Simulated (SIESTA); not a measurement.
Crystal: Cd2SeS.

```
Cd Se S
1.0
     4.29765    0.00000    0.00000
    -2.14883    3.72188    0.00000
     0.00000    0.00000    7.00787
Cd Se S
2 1 1
Direct
  0.33333 0.66667 0.00964
  0.00000 0.00000 0.49023
  0.33333 0.66667 0.62575
  0.00000 0.00000 0.12238
```

The cell comes from a database or a generator and needn't be the stable form of this composition.

Base run:

```yaml
Program: SIESTA 5.4.2
Functional: PBEsol
Potentials_or_basis: PseudoDojo 0.4 standard (PBEsol files)
Basis: DZP (energy shift 0.003 Ry; two zetas on semicore shells)
Grid_cutoff: 800 Ry
Energy_shift: 0.003 Ry
k_mesh: 7 × 7 × 4
Occupations: fermi-dirac, width 0.05 eV
Spin: no spin polarisation
```

Its results: band gap on the k mesh 0.77 eV, direct; pressure -2.8 GPa; largest force 0.065 eV/Å.

**Question.** The run is repeated on the same cell with these changes: functional from PBEsol to LDA; potentials or basis from PseudoDojo 0.4 standard (PBEsol files) to PseudoDojo 0.4 standard (LDA files). What comes out?

**Answer.** Band gap on the k mesh 0.63 eV, direct; pressure -4.7 GPa; largest force 0.055 eV/Å.

Caveats: the basis of atomic orbitals isn't converged, which shifts pressures, moduli and gaps.

Wall times with 4 atoms in the input: LDA band structure, 46 s; PBEsol band structure, 50 s. They ran on one thread of Arm Neoverse V1. Launch command of the longer: `siesta Cd2SeS.fdf > Cd2SeS.out 2>&1`. This isn't a like-for-like benchmark. The hosts were shared with other jobs.
